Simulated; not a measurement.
**Te₂Pt: a line through an energy map**

How does the energy of Te₂Pt (P-3m1, No. 164; 3 atoms in the cell) vary with volume per atom, at c/a of the conventional cell = 1.377?

The COD entry's cell or inner coordinates are ideal or old and differ from later refinements, so a difference from it is no clean test against experiment.

Program: an electronic-structure code. Level of theory: DFT PBEsol, scalar-relativistic, plane waves, PAW. These are calculated values, not measurements.

16 further runs of the same task are left out: 16 set aside as unsound or not needed.

### Step 1. The system as given

It takes space group P-3m1 (No. 164, trigonal). The conventional cell has a = 4.044 Å, b = 4.044 Å, c = 5.138 Å, α = 90.00°, β = 90.00°, γ = 120.00°. Te (site symmetry 3m) has 3 Pt at 2.70 Å as nearest neighbours. Pt (site symmetry -3m) has 6 Te at 2.70 Å as nearest neighbours.

Coordinates:

```cif
data_structure
_symmetry_space_group_name_H-M 'P-3m1'
_symmetry_Int_Tables_number 164
_cell_length_a 4.0444
_cell_length_b 4.0444
_cell_length_c 5.1376
_cell_angle_alpha 90.000
_cell_angle_beta 90.000
_cell_angle_gamma 120.000
_cell_volume 72.78
loop_
_atom_site_label
_atom_site_type_symbol
_atom_site_symmetry_multiplicity
_atom_site_Wyckoff_symbol
_atom_site_fract_x
_atom_site_fract_y
_atom_site_fract_z
_atom_site_occupancy
Te1 Te 2 d 0.33333 0.66667 0.26203 1
Pt1 Pt 1 a 0.00000 0.00000 0.00000 1
```

It is the result of an earlier relaxation at this level (volume 24.26 Å³/atom; gap on the mesh: none (metal)).

### Step 2. Plan of the line

The energy is mapped over volume and the cell's shape.

First coordinate, volume per atom: 7 values from 21.35 to 27.17 Å³. Second coordinate, c/a of the conventional cell: 7 values from 1.126 to 1.433.

Nothing else is relaxed (fractional coordinates fixed). Energies count from the relaxed crystal. Points are written as (first, second).

### Step 3. Grid point (21.35 Å³, 1.377)

The input, input.yaml:

```yaml
crystal:
  lattice:
    - [3.7732306247, 0.0, 0.0]
    - [-1.8866153123, 3.2677135753, 0.0]
    - [0.0, 0.0, 5.1942292779]
  atoms:
    - { symbol: Te, position: [0.3333333333, 0.6666666667, 0.2620275194] }
    - { symbol: Te, position: [0.6666666667, 0.3333333333, 0.7379724806] }
    - { symbol: Pt, position: [0.0, 0.0, 0.0] }
basis:
  ecutwfc: 420
kpoints:
  mp_grid: { grid: [12, 12, 8] }
hamiltonian:
  xc: pbesol
  pseudopotentials: { kind: paw, paw: { folder: soft_1 } }
scf:
  occupations: { method: gaussian, width: 0.15 }
output:
  forces: true
  stress: true
  eigenvalues: true
  write_density: true
  write_potential: true
  elf: true
  volumetric_format: npy
```

The run is started by

```bash
> dft run input.yaml --threads 1 --pin off --max-ram 2048MiB --backend cpu --events-out ev --progress --plain --runs-dir out
```

Log:

```text
Warning: <dir> the record states the generating functional pbe (its physics header spells it `PBE`), which answers neither for hamiltonian.xc's functional nor for the pbesol family's — results may be inconsistent (PPs are generated against a specific XC)
Warning: <dir> the record states the generating functional pbe (its physics header spells it `PBE`), which answers neither for hamiltonian.xc's functional nor for the pbesol family's — results may be inconsistent (PPs are generated against a specific XC)
Warning: RAYON_NUM_THREADS=1 ignored (pool sized by the plan → 1); use --threads N
Engine: dft, x86_64-unknown-linux-gnu
Pseudopotentials: kind: paw
Pseudopotential: Te, paw, valence charge 16, recommended cutoff 420 eV (normal), <dir>
Pseudopotential: Pt, paw, valence charge 18, recommended cutoff 420 eV (normal), <dir>
Functional definition: PBEsol
  exchange = pbesol_x
  correlation = pbesol_c
Crystal: 3 atoms, lattice volume = 64.044 Å³
Basis set: ecut = 420 eV, 1265 PW (Γ), exchange–correlation on 54×54×72 points (8 copies of the dense FFT grid, shifted against one another)
Bands: 30, of which v1, the nominal top of the filled ones, is band 25 counted from 1 (24 counted from 0)
Symmetry: 12 space group operations
Space group: P-3m1 (ITA 164), of the structure as read, at distance tolerance 4.0e-5 Å
k-points: 131 of 1152
Non-local potential: Te, projectors of the file, l = 0: 2, l = 1: 2, l = 2: 2, l = 3: 1
Non-local potential: Pt, projectors of the file, l = 0: 3, l = 1: 2, l = 2: 2, l = 3: 1
PAW form: soft (Blöchl's): semilocal exchange-correlation on the pseudo side does not see the compensation charge
PAW frozen core: Te, regenerated for the run's functional, and the local potential with it (the file was generated under x = pbe(κ = 0.804, μ = 0.2195149727645171), c = pbe(β = 0.06672455060314922))
PAW frozen core: Pt, regenerated for the run's functional, and the local potential with it (the file was generated under x = pbe(κ = 0.804, μ = 0.2195149727645171), c = pbe(β = 0.06672455060314922))
PAW one-centre angular grid: Te, 590 points (default); XC on 64 Gauss nodes
PAW one-centre angular grid: Pt, 590 points (default); XC on 64 Gauss nodes
Initial density: superposition of atomic densities (chi_scale 0.1, normalization cell, long waves kept (reshape's long-wave potential 0.01 eV rms))
Initial wavefunctions: pseudopotential atomic-orbital guess
Functional: x = pbesol(κ = 0.804, μ = 0.12345679012345678), c = pbesol(β = 0.046)
SCF iter   1: F=—  HF=-26190.150649 eV  |F-HF|=—  |Δ(HF+E_count)|=         —  Δρ=8.02e-2  dr2=5.16e0  ethr=3.10e-3  ⟨swp⟩=7.3  Hψ=18251  notcnv=0
preconditioner: auto → Kerker (q_TF=auto, 2.618 Å⁻¹)  [metal: Δε(μ)=0.015 eV  Ē_g=9.644 eV  σ=0.150 eV  W_gap=0.05  n_scr=22 (ndim 8)  ℏωp=21.8 eV  f_vac=0.000  D(μ)=0.96/eV (n_scr^D=2)]
SCF iter   2: F=—  HF=-26189.173443 eV  |F-HF|=—  |Δ(HF+E_count)|=   9.77e-1  Δρ=1.96e-2  dr2=1.13e-1  ethr=3.10e-3  ⟨swp⟩=3.0  Hψ=9316  notcnv=0  defer=61
SCF iter   3: F=—  HF=-26189.180801 eV  |F-HF|=—  |Δ(HF+E_count)|=   7.36e-3  Δρ=9.83e-3  dr2=3.09e-2  ethr=2.27e-4  ⟨swp⟩=1.3  Hψ=4328  notcnv=0  defer=60
SCF iter   4: F=—  HF=-26189.184653 eV  |F-HF|=—  |Δ(HF+E_count)|=   3.85e-3  Δρ=1.81e-3  dr2=2.17e-3  ethr=6.18e-5  ⟨swp⟩=1.0  Hψ=3864  notcnv=0  defer=60
SCF iter   5: F=—  HF=-26189.184606 eV  |F-HF|=—  |Δ(HF+E_count)|=   4.73e-5  Δρ=4.09e-4  dr2=1.38e-4  ethr=4.34e-6  ⟨swp⟩=2.3  Hψ=5680  notcnv=0  defer=60
SCF iter   6: F=—  HF=-26189.184611 eV  |F-HF|=—  |Δ(HF+E_count)|=   5.26e-6  Δρ=1.39e-4  dr2=1.58e-5  ethr=2.76e-7  ⟨swp⟩=2.1  Hψ=6086  notcnv=0  defer=60
SCF iter   7: F=—  HF=-26189.184609 eV  |F-HF|=—  |Δ(HF+E_count)|=   1.93e-6  Δρ=4.03e-5  dr2=1.79e-6  ethr=3.16e-8  ⟨swp⟩=2.0  Hψ=5036  notcnv=0  defer=60
SCF iter   8: F=-26189.184609 eV  HF=-26189.184609 eV  |F-HF|=3.89e-8  |Δ(HF+E_count)|=   1.38e-7  Δρ=7.68e-6  dr2=9.43e-8  ethr=2.00e-10  ⟨swp⟩=11.5  Hψ=30387  notcnv=0
SCF 1 converged in 8 iterations: F = -26189.184609 eV  dr2 = 9.43e-8
SCF converged after 8 iterations
Free energy (F): -26189.184609 eV
Harris-Foulkes:  -26189.184609 eV  (|F-HF|=3.89e-8)
Internal energy: -26189.169937 eV  (E = F + TS)
E sigma→0 (E₀):  -26189.177273 eV
Entropy (-TS):   -0.014672 eV (-4.891 meV/atom)
Fermi energy:    16.613375 eV
--- Per-component energies (eV) ---
  E_band       = -584.272567
  E_kinetic    = 955.482855
  E_local      = -4818.486591  (includes V_loc(G=0)·N_el)
  E_nonlocal   = 344.877932
  E_hartree    = 2265.983869
  E_xc         = -480.397835
  E_vxc        = -483.101628  (∫ρ·V_xc dr)
  E_paw        = -18534.669441  (= ΣΔE_a)
  E_vpaw       = -1115.006849  (= ΣTr[D̂ρ^β])
  E_aug_tail   = 0.001306  (compensation charges beyond the density's cutoff)
  E_ewald      = -5922.998686
  E_core_change = 1.036654  (= ΣΔE_core)
  E_smearing   = -0.014672  (= −TS)
  E_closure    = -0.000000  (closes the sum)
  Σ components = -26189.184609   (vs F -26189.184609, Δ=0.00e0)
--- Forces (eV/Å), atoms counted from 1 ---
  atom   1  Te     0.00000000     0.00000000     1.59833897
  atom   2  Te    -0.00000000     0.00000000    -1.59833897
  atom   3  Pt     0.00000000     0.00000000    -0.00000000
  max |Σ_I F_I| component: 4.21e-30 eV/Å
--- Stress (GPa, compression-positive) ---
       25.476094      -0.000000       0.000000
       -0.000000      25.476094       0.000000
        0.000000       0.000000      14.585501
  P = ⅓ Tr σ = 21.8459 GPa (218.459 kbar)
--- Band table (eV; the first three rows and the last of 131) ---
  k-point 0: bands = ["-83.2681", "-37.4421", "-37.4421", "-37.4327", "-21.2046", "-21.2046", "-21.1766", "-21.1732", "-21.1715", "-21.1715", "-21.1698", "-21.1698", "-21.1607", "-21.1607", "1.2282", "5.2375", "8.4159", "9.9117", "9.9117", "11.9368", "11.9368", "13.1261", "16.2976", "16.2976", "17.9451", "17.9451", "18.2927", "19.2923", "22.2278", "22.6866"]
  k-point 1: bands = ["-83.2681", "-37.4421", "-37.4421", "-37.4327", "-21.2033", "-21.2033", "-21.1769", "-21.1730", "-21.1730", "-21.1729", "-21.1696", "-21.1696", "-21.1608", "-21.1608", "1.3073", "4.8835", "8.8360", "9.9230", "9.9230", "11.9322", "11.9322", "13.1571", "16.1422", "16.1422", "17.8793", "18.1656", "18.1656", "19.3861", "22.5139", "22.6517"]
  k-point 2: bands = ["-83.2681", "-37.4421", "-37.4421", "-37.4327", "-21.1997", "-21.1997", "-21.1774", "-21.1750", "-21.1750", "-21.1723", "-21.1716", "-21.1716", "-21.1602", "-21.1602", "1.5385", "4.1645", "9.7145", "9.9509", "9.9509", "11.9217", "11.9217", "13.2589", "15.8486", "15.8486", "16.9369", "18.6506", "18.6506", "19.7119", "22.4942", "22.4942"]
  k-point 130: bands = ["-83.2680", "-37.4485", "-37.4485", "-37.4319", "-21.1917", "-21.1917", "-21.1897", "-21.1806", "-21.1676", "-21.1676", "-21.1655", "-21.1635", "-21.1599", "-21.1599", "4.1938", "4.1938", "9.3743", "9.3743", "9.7450", "11.4767", "11.8379", "11.8379", "12.2666", "13.3554", "13.3554", "19.2176", "19.2176", "23.0635", "23.0635", "23.3316"]
```

It took 5.4 s on 1 thread of AMD EPYC 9R45 (Zen 5), shared host; peak memory 0.51 GiB.

Density in a lattice plane of the grid's cell (edges 3.77 and 5.19 Å, at 0.000 of the third edge), which holds Pt.

Ten even steps from ' ' (0.03 e/Å³) to '@' (11.84 e/Å³):
```
%%##++--..                  ..--++##
++++--..                      ..--++
::....                          ....
                                    
                                    
                                    
                                    
                                    
                                    
                                    
                                    
                                    
                                    
                                    
                                    
                                    
::....                          ....
++++--..                      ..--++
%%##++--..                  ..--++##
@@@@##==..                  ..==##@@
```
Columns run along the first of these edges and rows up along the second, over one cell in 18 and 20 even steps from the bottom left corner. Atoms in the plane (fractional): Pt at (0.00, 0.00).

ELF in the same plane.

Ten even steps from '0' (0.02) to '9' (0.62):
```
998865443334456889
998655565556555689
886546777677764568
554457887778875445
444567887778876544
333457888888875433
112246788888764221
000124677877642100
000012455655421000
000011234443211000
000012455655421000
000124677877642100
112246788888764221
333457888888875433
444567887778876544
554457887778875445
886546777677764568
998655565556555689
998865443334456889
999875433233457899
```
Columns run along the first of these edges and rows up along the second, over one cell in 18 and 20 even steps from the bottom left corner. Atoms in the plane (fractional): Pt at (0.00, 0.00).

Both are smooth fields of the valence electrons: close to the nuclei they are not physical.

Maxima of ELF outside the ion cores: 0.67 beside Te, off the lines to its neighbours, 1.2 Å from Te.

Energy on the map's scale: 213 meV/atom.

### Step 4. Changed: ecutwfc 700 eV, occupations.method cold, occupations.width 0.2

input.yaml: that of step 3 with these lines changed.

```diff
@@ -10,3 +10,3 @@
 basis:
-  ecutwfc: 420
+  ecutwfc: "700 eV"
 kpoints:
@@ -17,10 +17,6 @@
 scf:
-  occupations: { method: gaussian, width: 0.15 }
+  occupations: { method: cold, width: 0.2 }
 output:
   forces: true
+  eigenvalues: true
   stress: true
-  eigenvalues: true
-  write_density: true
-  write_potential: true
-  elf: true
-  volumetric_format: npy
```

The run is started by

```bash
> dft run input.yaml --threads 1 --pin off --max-ram 2048MiB --backend cpu --events-out ev --progress --plain --runs-dir out
```

Log (excerpt; [...] marks lines left out):

```text
Warning: <dir> the record states the generating functional pbe (its physics header spells it `PBE`), which answers neither for hamiltonian.xc's functional nor for the pbesol family's — results may be inconsistent (PPs are generated against a specific XC)
[...]
Warning: RAYON_NUM_THREADS=1 ignored (pool sized by the plan → 1); use --threads N
[...]
[... 4 set-up lines as earlier in the session ...]
[...]
Crystal: 3 atoms, lattice volume = 64.044 Å³
Basis set: ecut = 700 eV, 2693 PW (Γ), exchange–correlation on 72×72×90 points (8 copies of the dense FFT grid, shifted against one another)
Bands: 30, of which v1, the nominal top of the filled ones, is band 25 counted from 1 (24 counted from 0)
[... 2 set-up lines as earlier in the session ...]
k-points: 131 of 1152
[...]
SCF iter   8: F=-26189.186856 eV  HF=-26189.186856 eV  |F-HF|=3.75e-8  |Δ(HF+E_count)|=   1.40e-7  S|Δr|=    0.00e0  Δρ=7.85e-6  dr2=9.67e-8  ethr=2.00e-10  ⟨swp⟩=7.9  Hψ=22161  notcnv=0
[...]
SCF converged after 8 iterations
Stability not checked: this state was not tested for a lower state beside it, because cold or Methfessel-Paxton smearing, or corrected tetrahedra, fill the levels in a way that the test cannot read (fill_not_monotonic; see scf.lower_state_search)
Free energy (F): -26189.186856 eV
[...]
E sigma→0 (E₀):  -26189.185296 eV
Entropy (-TS):   -0.004679 eV (-1.560 meV/atom)
Fermi energy:    16.617907 eV
[...]
--- Forces (eV/Å), atoms counted from 1 ---
  atom   1  Te     0.00000000     0.00000000     1.59442854
  atom   2  Te    -0.00000000     0.00000000    -1.59442854
  atom   3  Pt     0.00000000     0.00000000    -0.00000000
[...]
--- Stress (GPa, compression-positive) ---
       25.471494      -0.000000       0.000000
       -0.000000      25.471494       0.000000
        0.000000       0.000000      14.516231
  P = ⅓ Tr σ = 21.8197 GPa (218.197 kbar)
--- Band table (eV; the first three rows and the last of 131) ---
[...]
```

Run time: 8.9 s. Hardware: 1 thread of AMD EPYC 9R45 (Zen 5), shared host; peak memory 0.68 GiB.

| run | ending | energy change | pressure (GPa) | gap (eV) | force (eV/Å) | cycles | time |
| --- | --- | --- | --- | --- | --- | --- | --- |
| step 3 | converged | 0 | 21.8 | 0.00 | 1.60 | 8 | 5.4 s |
| variant | converged | -2.7 meV/atom (σ→0) | 21.8 | 0.00 | 1.59 | 8 | 8.9 s |

Changing the cutoff and smearing moves the energy by -2.7 meV/atom (σ→0 values). More than one kind of setting changed, and this run alone doesn't tell their shares apart.

[end of part 1 of 2]
